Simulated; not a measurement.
# TbSe: no result

The cell (2 atoms) is TbSe as a measured crystal structure (space group Fm-3m). Source: COD entry 9008739; it may be a high-temperature, high-pressure or metastable form.

Method: DFT, PBE, PAW, plane waves, scalar-relativistic.

```yaml
crystal:
  lattice:
    - [0.0, 2.8705, 2.8705]
    - [2.8705, 0.0, 2.8705]
    - [2.8705, 2.8705, 0.0]
  atoms:
    - { symbol: Tb, position: [0.0, 0.0, 0.0] }
    - { symbol: Se, position: [0.5, 0.5, 0.5] }
hamiltonian:
  xc: pbe
  pseudopotentials: { kind: paw }
basis:
  ecutwfc: 420
kpoints:
  mp_grid: { grid: [6, 6, 6] }
scf:
  occupations: { method: fermi_dirac, width: 0.05 }
  lower_state_search: "off"
  algorithm: density_mixing
  max_iter: 100
  mixing: { algorithm: anderson, ndim: 1, beta: 0.9, preconditioner: none }
output:
  forces: true
  stress: true
```

The starting density is a sum of atomic densities corrected by a trained network, so it is already close to self-consistency.

Spin–orbit coupling is left out, so orbital moments of the f shell are missing. A semilocal functional without U tends to delocalise d and f electrons. Spin is off, though the compound may be magnetic.

Command:
```sh
dft run input.yaml --threads 2 --pin off --max-ram 5120MiB --backend cpu --events-out ev --progress --plain --runs-dir out
```

Time: 97 s on 2 threads of Arm Neoverse V1, with other jobs on the host, peak memory 0.31 GiB.

```
SCF iter   1: F=—  HF=-15411.455634 eV  |F-HF|=—  |Δ(HF+E_count)|=         —  Δρ=3.28e-3  dr2=1.83e-3  ethr=1.77e-3  ⟨swp⟩=6.0  Hψ=1702  notcnv=0
SCF iter   2: F=—  HF=-15411.471824 eV  |F-HF|=—  |Δ(HF+E_count)|=   1.62e-2  Δρ=1.76e-2  dr2=1.07e-1  ethr=5.23e-6  ⟨swp⟩=2.1  Hψ=857  notcnv=0
SCF iter   3: F=—  HF=-15412.571432 eV  |F-HF|=—  |Δ(HF+E_count)|=    1.10e0  Δρ=1.87e-1  dr2=1.38e1  ethr=5.23e-6  ⟨swp⟩=8.8  Hψ=4354  notcnv=0  defer=31
automatic band count: the SCF goes on with 30 bands, as 24 were too few: the levels above may hold too much charge
SCF iter   4: F=—  HF=-15537.810550 eV  |F-HF|=—  |Δ(HF+E_count)|=    1.25e2  Δρ=1.13e0  dr2=5.44e2  ethr=5.23e-6  ⟨swp⟩=5.8  Hψ=2206  notcnv=0  defer=45
SCF iter   5: F=—  HF=-17139.715287 eV  |F-HF|=—  |Δ(HF+E_count)|=    1.60e3  Δρ=2.44e0  dr2=3.55e3  ethr=5.23e-6  ⟨swp⟩=27.4  Hψ=8889  notcnv=0  defer=122
SCF iter   6: F=—  HF=-20450.406749 eV  |F-HF|=—  |Δ(HF+E_count)|=    3.31e3  Δρ=4.67e0  dr2=1.18e4  ethr=5.23e-6  ⟨swp⟩=33.6  Hψ=13672  notcnv=3  defer=126
[... 87 iterations left out ...]
SCF iter  94: F=—  HF=-25000.313176 eV  |F-HF|=—  |Δ(HF+E_count)|=    1.36e3  Δρ=5.75e0  dr2=1.73e4  ethr=5.23e-6  ⟨swp⟩=45.4  Hψ=21511  notcnv=21  defer=158
SCF iter  95: F=—  HF=-26358.831361 eV  |F-HF|=—  |Δ(HF+E_count)|=    1.36e3  Δρ=5.75e0  dr2=1.73e4  ethr=5.23e-6  ⟨swp⟩=46.0  Hψ=25202  notcnv=32  defer=173
SCF iter  96: F=—  HF=-25000.948885 eV  |F-HF|=—  |Δ(HF+E_count)|=    1.36e3  Δρ=5.75e0  dr2=1.73e4  ethr=5.23e-6  ⟨swp⟩=45.2  Hψ=21116  notcnv=11  defer=136
SCF iter  97: F=—  HF=-26358.817750 eV  |F-HF|=—  |Δ(HF+E_count)|=    1.36e3  Δρ=5.75e0  dr2=1.73e4  ethr=5.23e-6  ⟨swp⟩=45.8  Hψ=24259  notcnv=34  defer=168
SCF iter  98: F=—  HF=-25000.807405 eV  |F-HF|=—  |Δ(HF+E_count)|=    1.36e3  Δρ=5.75e0  dr2=1.73e4  ethr=5.23e-6  ⟨swp⟩=99.4  Hψ=54383  notcnv=0
SCF iter  99: F=—  HF=-26358.923262 eV  |F-HF|=—  |Δ(HF+E_count)|=    1.36e3  Δρ=5.75e0  dr2=1.73e4  ethr=5.23e-6  ⟨swp⟩=133.4  Hψ=57661  notcnv=0
SCF iter 100: F=—  HF=-25001.242679 eV  |F-HF|=—  |Δ(HF+E_count)|=    1.36e3  Δρ=5.75e0  dr2=1.73e4  ethr=5.23e-6  ⟨swp⟩=100.9  Hψ=55072  notcnv=0
did not converge after 100 iterations: dr2 = 1.73e4 (threshold 1.00e-7), under the density mixer `anderson` [...]
```

What is the cause, and what cures it?

The run falls into a cycle of 2 steps and the residual stays around 2e+04 eV: the energy estimate swings by 1400 eV, as each step overshoots and the next one undoes it. The setting at fault is “linear mixing, β 0.9, no preconditioner”: with the default settings (MSR1 mixing, preconditioner Kerker) the same cell converges in 10 iterations, with no gap on the k-mesh. The step is too long for the response of this metal; Kerker's filter doesn't cure it, so long-wavelength sloshing isn't the whole cause. Changes that cure it: a switch to direct minimisation allowed after 20 iterations, with a limit of 100 (29 iterations); mixing history raised to 8 (10 iterations). No help: β lowered to 0.225 (cycles, last residual 7e+02 eV); Kerker preconditioner added (cycles, last residual 2e+03 eV).
